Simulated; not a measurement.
Input and command of a calculation (plane waves; scalar-relativistic PAW potentials unless the input names others):

```yaml
crystal:
  lattice:
    - [0.0, -4.098, 0.0]
    - [0.0, 0.0, -4.098]
    - [12.294, 0.0, 0.0]
  atoms:
    - { symbol: Rb, position: [0.5, 0.5, 0.1666666667] }
    - { symbol: Rb, position: [0.5, 0.5, 0.5] }
    - { symbol: Rb, position: [0.5, 0.5, 0.8333333333] }
    - { symbol: Au, position: [0.0, 0.0, 0.0] }
    - { symbol: Au, position: [0.0, 0.0, 0.3333333333] }
    - { symbol: Au, position: [0.0, 0.0, 0.6666666667] }
basis:
  ecutwfc: 420
kpoints:
  mp_grid: { grid: [8, 8, 3], kspacing: 0.3 }
hamiltonian:
  xc: pbesol
scf:
  occupations: { method: gaussian, width: 0.03 }
  max_iter: 80
output:
  forces: true
  eigenvalues: true
  stress: true
```

```bash
dft run input.yaml --threads 2 --pin off --max-ram 2560MiB --backend cpu --events-out ev --progress --plain --runs-dir out
```

**Question.** Will this input run?

**Answer.** The program refuses it, because of a mesh typed together with a spacing (kpoints.mp_grid.kspacing: not typed → 0.3). Without that key it is accepted.

Abridged log:
```
Error: invalid value for `kpoints.mp_grid.kspacing`: mutually exclusive with `grid` — set one or the other
```